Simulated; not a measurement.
# From the elastic tensor of Ti₃AlC to moduli and sound speeds

All numbers below come from DFT PBEsol, scalar-relativistic, plane waves, PAW. Plane waves to 420 eV; Γ-centred k mesh 8×8×8; Fermi-Dirac smearing of 0.15 eV. No spin polarisation.

It takes space group Pm-3m (No. 221, cubic). Conventional cell: a = 4.144 Å, b = 4.144 Å, c = 4.144 Å, α = 90.00°, β = 90.00°, γ = 90.00°. Ti (site symmetry 4/mmm) has 2 C at 2.07 Å as nearest neighbours. Around Al (site symmetry m-3m) lie 12 Ti at 2.93 Å. Around C (site symmetry m-3m) lie 6 Ti at 2.07 Å.

In a metal, frequencies and elastic constants depend on the k mesh and the smearing, soft modes and shear constants most.

Relaxed-ion constants (GPa, on the Cartesian axes of the calculation):
```
324.6  79.4  79.4   0.0   0.0   0.0
 79.4 324.6  79.4   0.0   0.0   0.0
 79.4  79.4 324.6   0.0   0.0   0.0
  0.0   0.0   0.0  84.7   0.0   0.0
  0.0   0.0   0.0   0.0  84.7   0.0
  0.0   0.0   0.0   0.0   0.0  84.7
```

Density 4.261 g/cm³; 5 atoms in 71.16 Å³.

The values that follow are for a polycrystal of randomly turned grains, by Hill's mean where one number stands.

With S = C⁻¹: B_V = (C11+C22+C33+2(C12+C13+C23))/9, G_V = (C11+C22+C33−C12−C13−C23+3(C44+C55+C66))/15, 1/B_R = S11+S22+S33+2(S12+S13+S23), 15/G_R = 4(S11+S22+S33−S12−S13−S23)+3(S44+S55+S66); Hill is their mean. Then v_l = √((B+4G/3)/ρ), v_t = √(G/ρ), v_m = [(2/v_t³+1/v_l³)/3]^(−1/3) and Θ = (ħ/k_B)·v_m·(6π²n/V)^(1/3) for n atoms in the volume V; E = 9BG/(3B+G), ν = (3B−2G)/(2(3B+G)) and A^U = 5G_V/G_R + B_V/B_R − 6.

* Bulk modulus, Voigt / Reuss / Hill: 161.2 / 161.2 / 161.2 GPa
* Shear modulus, Voigt / Reuss / Hill: 99.8 / 96.6 / 98.2 GPa
* Young's modulus: 245 GPa
* Poisson ratio: 0.247
* Pugh ratio B/G: 1.64 (under 1.75, the rule of thumb for brittle)
* Universal anisotropy index: 0.17
* Longitudinal and transverse sound speeds: 8280 and 4801 m/s
* Debye temperature from the mean sound speed: 655 K

Whether Ti3AlC exists in this form wasn't checked.

Cost: 1 run of about 0.91 core-minutes, on Arm Neoverse V1 (shared hosts).

The cubic cell resists axial strain far more than shear: C11 is 324.6 GPa, against 84.7 GPa for C44. This probably reflects the straight Ti–C–Ti links along the cube axes, where Ti 3d–C 2p covalency opposes stretching, while shear mainly bends the bond angles and leaves their lengths unchanged to first order. C44 also lies below half of C11 − C12, so the cube axes are the stiffest directions under uniaxial load, though the anisotropy index of 0.17 shows that the effect is modest. The identical Voigt and Reuss bulk moduli follow from cubic symmetry and say nothing about isotropy in shear.

C12 lies only slightly below C44, which hints at directional bonding alongside the metallic contribution, but the margin is too small to carry much weight. Likewise, a Pugh ratio of 1.64 suggests limited ductility without establishing brittle fracture, which also depends on dislocation mobility and cleavage energies. The constants satisfy the cubic criteria for stability against small homogeneous strains; this doesn't exclude phonon instabilities at finite wavevector.
